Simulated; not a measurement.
A plane-wave DFT run (scalar-relativistic PAW potentials unless the input names others): input and command.

```yaml
crystal:
  lattice:
    - [3.29838539, -1.9097828448, -0.2542466565]
    - [3.29838539, 1.9097828448, -0.2542466565]
    - [-1.7086133048, 0.0, 6.5196858274]
  atoms:
    - { symbol: "Y", position: [0.7853873029, 0.7330253287, 0.777537465] }
    - { symbol: "Y", position: [0.2407936842, 0.2407936842, 0.222462535] }
    - { symbol: O, position: [0.1218064811, 0.1218064811, 0.8654186992] }
    - { symbol: O, position: [0.8781935189, 0.8781935189, 0.1345813008] }
    - { symbol: F, position: [0.3700664244, 0.3700664244, 0.6102093622] }
    - { symbol: F, position: [0.6299335756, 0.6299335756, 0.3897906378] }
basis:
  ecutwfc: 420
kpoints:
  mp_grid: { grid: [6, 6, 8] }
hamiltonian:
  xc: pbe
  hubbard: { sites: [{ species: "Y", l: d, u_eff: -5.0 }] }
scf:
  occupations: { method: gaussian, width: 0.05 }
  max_iter: 75
output:
  forces: true
  eigenvalues: true
  stress: true
```

```bash
dft run input.yaml --threads 1 --pin off --max-ram 2560MiB --backend cpu --events-out ev --progress --plain --runs-dir out
```

Abridged log:
```
Basis set: ecut = 420 eV, 1563 PW (Γ), exchange–correlation on 54×54×96 points (8 copies of the dense FFT grid, shifted against one another)
Bands: 30, of which v1, the nominal top of the filled ones, is band 24 counted from 1 (23 counted from 0)
Symmetry: 1 space group operations
k-points: 148 of 288 (time reversal used)
SCF iter   1: F=—  HF=-10480.537016 eV  |F-HF|=—  |Δ(HF+E_count)|=         —  Δρ=2.85e-1  dr2=9.07e1  ethr=3.10e-3  ⟨swp⟩=6.0  Hψ=17793  notcnv=0
SCF iter   2: F=—  HF=-10473.125531 eV  |F-HF|=—  |Δ(HF+E_count)|=    7.41e0  Δρ=1.91e-1  dr2=1.61e1  ethr=3.10e-3  ⟨swp⟩=4.7  Hψ=16134  notcnv=0  defer=218
SCF iter   3: F=—  HF=-10468.766350 eV  |F-HF|=—  |Δ(HF+E_count)|=    4.36e0  Δρ=5.63e-2  dr2=1.83e0  ethr=3.10e-3  ⟨swp⟩=3.1  Hψ=10121  notcnv=0  defer=228
SCF iter   4: F=—  HF=-10468.446955 eV  |F-HF|=—  |Δ(HF+E_count)|=   3.19e-1  Δρ=2.50e-2  dr2=4.83e-1  ethr=3.10e-3  ⟨swp⟩=2.0  Hψ=9538  notcnv=0  defer=230
SCF iter   5: F=—  HF=-10468.371630 eV  |F-HF|=—  |Δ(HF+E_count)|=   7.53e-2  Δρ=1.27e-2  dr2=2.02e-1  ethr=1.01e-3  ⟨swp⟩=2.0  Hψ=6635  notcnv=0  defer=230
SCF iter   6: F=—  HF=-10468.335666 eV  |F-HF|=—  |Δ(HF+E_count)|=   3.60e-2  Δρ=3.88e-3  dr2=2.20e-2  ethr=4.22e-4  ⟨swp⟩=2.1  Hψ=5766  notcnv=0  defer=230
SCF iter   7: F=—  HF=-10468.333239 eV  |F-HF|=—  |Δ(HF+E_count)|=   2.43e-3  Δρ=1.10e-3  dr2=9.16e-4  ethr=4.57e-5  ⟨swp⟩=2.1  Hψ=7771  notcnv=0  defer=226
SCF iter   8: F=—  HF=-10468.333267 eV  |F-HF|=—  |Δ(HF+E_count)|=   2.83e-5  Δρ=2.31e-4  dr2=5.84e-5  ethr=1.91e-6  ⟨swp⟩=2.0  Hψ=7177  notcnv=0  defer=226
SCF iter   9: F=—  HF=-10468.333292 eV  |F-HF|=—  |Δ(HF+E_count)|=   2.46e-5  Δρ=2.35e-4  dr2=4.19e-5  ethr=1.22e-7  ⟨swp⟩=2.0  Hψ=6289  notcnv=0  defer=226
SCF iter  10: F=—  HF=-10468.333286 eV  |F-HF|=—  |Δ(HF+E_count)|=   6.52e-6  Δρ=4.44e-5  dr2=2.24e-6  ethr=8.74e-8  ⟨swp⟩=2.0  Hψ=6280  notcnv=0  defer=226
SCF iter  11: F=—  HF=-10468.333288 eV  |F-HF|=—  |Δ(HF+E_count)|=   2.12e-6  Δρ=1.89e-5  dr2=2.67e-7  ethr=4.66e-9  ⟨swp⟩=2.0  Hψ=5993  notcnv=0  defer=226
SCF iter  12: F=—  HF=-10468.333288 eV  |F-HF|=—  |Δ(HF+E_count)|=   1.44e-7  Δρ=1.71e-5  dr2=1.48e-7  ethr=2.08e-10  ⟨swp⟩=11.6  Hψ=22628  notcnv=0
SCF iter  13: F=-10468.333288 eV  HF=-10468.333288 eV  |F-HF|=7.58e-9  |Δ(HF+E_count)|=   9.68e-9  Δρ=2.31e-6  dr2=3.42e-9  ethr=2.08e-10  ⟨swp⟩=4.0  Hψ=13548  notcnv=0
SCF 1 converged in 13 iterations: F = -10468.333288 eV  dr2 = 3.42e-9
SCF converged after 13 iterations
Free energy (F): -10468.333288 eV
Harris-Foulkes:  -10468.333288 eV  (|F-HF|=7.58e-9)
Internal energy: -10468.333288 eV  (E = F + TS)
E sigma→0 (E₀):  -10468.333288 eV
Fermi energy:    9.393680 eV
--- Forces (eV/Å), atoms counted from 1 ---
  atom   1  Y      0.03870974     0.50850539     0.20818093
  atom   2  Y     -0.02182106    -0.02502936    -0.24444504
  atom   3  O     -0.04205660    -0.33267217     0.08305627
  atom   4  O     -0.00015693    -0.09841345    -0.03620988
  atom   5  F      0.03081096    -0.02650635     0.03818643
  atom   6  F     -0.00548560    -0.02588620    -0.04876622
--- Stress (GPa, compression-positive) ---
       -5.733952       0.252189      -0.120931
        0.252189      -5.478211      -0.816567
       -0.120931      -0.816567      -5.640212
  P = ⅓ Tr σ = -5.6175 GPa (-56.175 kbar)
Occupation matrices written to <dir>
```

Problem. Find the fault.

Solution. The fault is an enormous or negative U (hamiltonian.hubbard: not typed → {"sites": [{"species": "Y", "l": "d", "u_eff": -5.0}]}, the first being the value of the sound run). Setting it back cures it. The run converged all the same, with an energy at zero smearing 1.1 eV/atom below the reference's (the Hamiltonian itself differs), pressure -5.62 GPa, largest force 0.551 eV/Å, gap on the mesh 4.07 eV, so convergence alone doesn't show that an input is right. A reference run from the same start on usual settings converged with pressure 0.32 GPa, largest force 0.692 eV/Å, gap on the mesh 4.96 eV.

The run took 33 s on 1 thread of Intel(R) Xeon(R) 6975P-C (Granite Rapids), on a shared host, peak memory 0.75 GiB.